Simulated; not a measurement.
# HfS₃: equilibrium cell

Method: plane-wave DFT with PAW (420 eV, 500 eV for r²SCAN). Each run relaxes cell and atoms to zero pressure from this start:

```
Hf S
1.0
     5.13401    0.00000    0.00000
     0.00000    3.59888    0.00000
    -1.20588    0.00000    9.08945
Hf S
2 6
Cartesian
  0.6807 2.6992 5.9205
  3.2474 0.8997 3.1690
  4.2811 2.6992 1.6196
  -0.3530 0.8997 7.4699
  0.6800 0.8997 4.0730
  3.2481 2.6992 5.0165
  1.7153 0.8997 7.4711
  2.2129 2.6992 1.6184
```

- Γ-centred k-mesh: 6×8×4
- occupation rule: Gaussian smearing, 0.02 eV
- spin treatment: unpolarised

Lengths are those of the conventional cell, space group P2_1/m.

```json
{"functional": "LDA", "a (Å)": "4.975", "b (Å)": "3.538", "c (Å)": "8.798", "β (°)": "97.22", "volume (Å³/atom)": "19.21", "gap on mesh (eV)": "0.77"}
{"functional": "PBEsol", "a (Å)": "5.039", "b (Å)": "3.568", "c (Å)": "9.079", "β (°)": "97.10", "volume (Å³/atom)": "20.25", "gap on mesh (eV)": "0.89"}
{"functional": "PBE", "a (Å)": "5.153", "b (Å)": "3.619", "c (Å)": "9.837", "β (°)": "96.23", "volume (Å³/atom)": "22.80", "gap on mesh (eV)": "1.13"}
{"functional": "r2SCAN", "a (Å)": "5.143", "b (Å)": "3.609", "c (Å)": "9.226", "β (°)": "97.45", "volume (Å³/atom)": "21.22", "gap on mesh (eV)": "1.48"}
```

Cost: 4 runs of about 42 core-minutes in all, on Intel Xeon Processor @ 2.50GHz (Skylake/Cascade Lake) (shared hosts).